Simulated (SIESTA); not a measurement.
TlCl:

```
Tl Cl
1.0
     3.83400    0.00000    0.00000
     0.00000    3.83400    0.00000
     0.00000    0.00000    3.83400
Tl Cl
1 1
Direct
  0.00000 0.00000 0.00000
  0.50000 0.50000 0.50000
```

Base run:

* Program: SIESTA 5.4.2
* Functional: PBE
* Potentials or basis: PseudoDojo 0.4 standard (PBE files)
* Basis: DZP (energy shift 0.003 Ry; two zetas on semicore shells)
* Grid cutoff: 800 Ry
* Energy shift: 0.003 Ry
* k mesh: 7 × 7 × 7
* Occupations: fermi-dirac, width 0.05 eV
* Spin: no spin polarisation

Its results: pressure 1.2 GPa.

Task: The run is repeated on the same cell with these changes: functional from PBE to PBEsol; potentials or basis from PseudoDojo 0.4 standard (PBE files) to PseudoDojo 0.4 standard (PBEsol files). What comes out?

Result: Pressure -1.4 GPa.

Caveats: the basis of atomic orbitals isn't converged, which shifts pressures, moduli and gaps; the basis holds too few empty states to meet the f-sum rule, so the spectrum is short of weight at high energy (some runs).

Of two timed runs behind this (inputs of 2 atoms), the shorter needed 58 s of wall time and the longer 73 s, on one thread of Arm Neoverse V2. Of these: PBEsol band structure, 58 s. Launch command: `siesta < TlCl.fdf > TlCl.out 2>&1`. The hosts were shared, so the times are rough.
